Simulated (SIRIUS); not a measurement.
## MgSe: single point with PBEsol

The system is MgSe.

```
Se Mg
1.0
     0.00000    2.96893    2.96893
     2.96893    0.00000    2.96893
     2.96893    2.96893    0.00000
Se Mg
1 1
Direct
  0.74436 0.75134 0.75082
  0.99579 0.00543 0.00750
```

The cell comes from a database or a generator and needn't be the stable form of this composition.

The cell isn't the ideal one: atoms moved at random.

```yaml
Program: SIRIUS 7.12.0
Task: single point
Functional: PBEsol
Potentials_or_basis: all-electron FP-LAPW
Cutoff: 170 eV
Basis: apw+lo standard
k_mesh: 8 × 8 × 8
Occupations: fermi-dirac, width 0.05 eV
Spin: no spin polarisation
```

- Largest force: 0.201 eV/Å
- Band gap on the k mesh: 2.46 eV, direct
- All electrons inside the program's atomic spheres: Se 32.53; Mg 10.56 (radii Mg 2.27, Se 2.37 bohr)

Forces in eV/Å, atoms in the order of the input:
```
Se   0.153  0.111  0.069
Mg  -0.152 -0.111 -0.069
```

Levels at points of the mesh, in eV from the valence-band top:
```csv
k point,band 14,band 15,band 16,band 17,band 18,band 19
"(0.00, 0.00, 0.00)",-0.10,-0.08,0.00,2.46,7.01,7.02
"(0.50, 0.00, 0.00)",-3.32,-0.47,-0.38,4.09,6.77,6.87
"(0.00, 0.50, 0.00)",-3.33,-0.46,-0.38,4.09,6.77,6.87
"(0.50, 0.50, 0.00)",-3.03,-1.20,-1.17,3.23,4.77,10.56
"(0.00, 0.00, 0.50)",-3.34,-0.45,-0.38,4.10,6.79,6.87
"(0.50, 0.00, 0.50)",-3.03,-1.20,-1.16,3.23,4.77,10.56
"(0.00, 0.50, 0.50)",-3.03,-1.21,-1.15,3.23,4.77,10.56
"(0.50, 0.50, 0.50)",-3.27,-0.47,-0.44,4.07,6.77,6.80
```

Wall time 4.6 min on 1 thread of Arm Neoverse V1, with other jobs on the host, peak memory 1.2 GiB.
